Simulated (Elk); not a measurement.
Deep levels in Co

```xyz
2
Lattice="2.4874 0.0000 0.0000 -1.2437 2.1541 0.0000 0.0000 0.0000 4.0633" Properties=species:S:1:pos:R:3 pbc="T T T"
Co    1.2437    0.7180    1.0559
Co    0.0000    1.4361    3.0074
```

Atoms are numbered in the order listed.

The conventional cell has a = 2.487 Å, b = 2.487 Å, c = 4.063 Å, α = 90.00°, β = 90.00°, γ = 120.00°. Co (atom 1) is surrounded by 12 Co at 2.42 to 2.55 Å.

Structure from Materials Project entry mp-1271142 (possibly hypothetical), not relaxed further.

Runs of this kind can end on a higher state of the open shell or of the magnetic order, so this needn't be the ground state of the method.

All numbers below come from DFT, PBE, all-electron APW+lo, Dirac cores, scalar-relativistic bands (Elk 11.2.3 with local patches).

Numerical set-up: a Γ-centred 13×13×7 k mesh, Fermi–Dirac smearing of 0.0816 eV, R·Kmax = 8 on the mean sphere radius, lmax = 10, spin-polarised from start moments Co1 up, Co2 up, ending with a cell moment of 3.22 μB; no run of a second program bears this one out, and levels, gaps and moments can depend on Elk's basis and start.

Levels are Kohn–Sham eigenvalues in eV below the Fermi level. Cores are solved by the Dirac equation on point nuclei, without Breit or QED terms; the bands are scalar-relativistic. These are initial-state values: measured binding energies are usually larger (except deep s levels of the heaviest atoms), while splittings and shifts carry over better.

Co1 (sphere radius 2.10 bohr, 25.52 e inside): 1s 7584.2, 2s 891.45, 2p1/2 772.34, 2p3/2 757.52, 3s 95.00

Question: What are the spin–orbit splittings of the core shells of Co1?

Answer: 2p 14.8 eV.

Timing: the Elk run behind this (2 atoms in its input) took 7.9 min of wall time on one thread (processor not recorded). Launch command: `OMP_NUM_THREADS=1 elk`.
